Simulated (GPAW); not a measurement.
Cu3N:

```
CELL_PARAMETERS angstrom
3.80700 0.00000 0.00000
0.00000 3.80700 0.00000
0.00000 0.00000 3.80700
ATOMIC_POSITIONS crystal
Cu 0.00000 0.00000 0.50000
Cu 0.00000 0.50000 0.00000
Cu 0.50000 0.00000 0.00000
N 0.00000 0.00000 0.00000
```

```yaml
Program: GPAW 26.7.0
Task: single point
Functional: PBE
Potentials_or_basis: GPAW PAW data sets (gpaw-data 1.2.1)
Cutoff: 800 eV
Basis: pw
k_mesh: 7 × 7 × 7
Occupations: fermi-dirac, width 0.05 eV
Spin: no spin polarisation
```

On this cell: pressure 3.3 GPa; largest force zero by symmetry; band gap on the k mesh 0.98 eV, indirect (least direct gap 1.37 eV).

The same run follows on a disturbed copy (atoms moved at random, drawn with an rms of 0.05 Å):

```
Cu N
1.0
     3.80700    0.00000    0.00000
     0.00000    3.80700    0.00000
     0.00000    0.00000    3.80700
Cu N
3 1
Direct
  0.00492 0.00251 0.49695
  0.99344 0.49812 0.00035
  0.50022 0.00218 0.99329
  0.99667 0.00218 0.01248
```

Q: What does the disturbed cell give?

A: The energy moves by +9.7 meV/atom; pressure 3.6 GPa; largest force 1.198 eV/Å; band gap on the k mesh 0.97 eV, indirect (least direct gap 1.36 eV).

Forces in eV/Å, atoms in the order of the input:
```
Cu  -0.027 -0.031  1.130
Cu   0.046  0.351 -0.022
Cu  -0.267 -0.029  0.026
N    0.250 -0.291 -1.135
```

Stress tensor (GPa, compression positive):
```
 3.28  0.00  0.16
 0.00  3.36 -0.04
 0.16 -0.04  4.28
```

Caveats: with these Cu and Au data sets, volumes or pressures lay over 1.5 % or 2 GPa off other programs in two to four cells of ten; an odd mesh through Γ misses points on the zone boundary, where band edges often lie.

Timing: of two timed runs behind this (PBE single point; inputs of 4 atoms), the shorter took 38 s of wall time and the longer 5.8 min, on one thread of Arm Neoverse V1. The hosts were shared, so the times are rough.
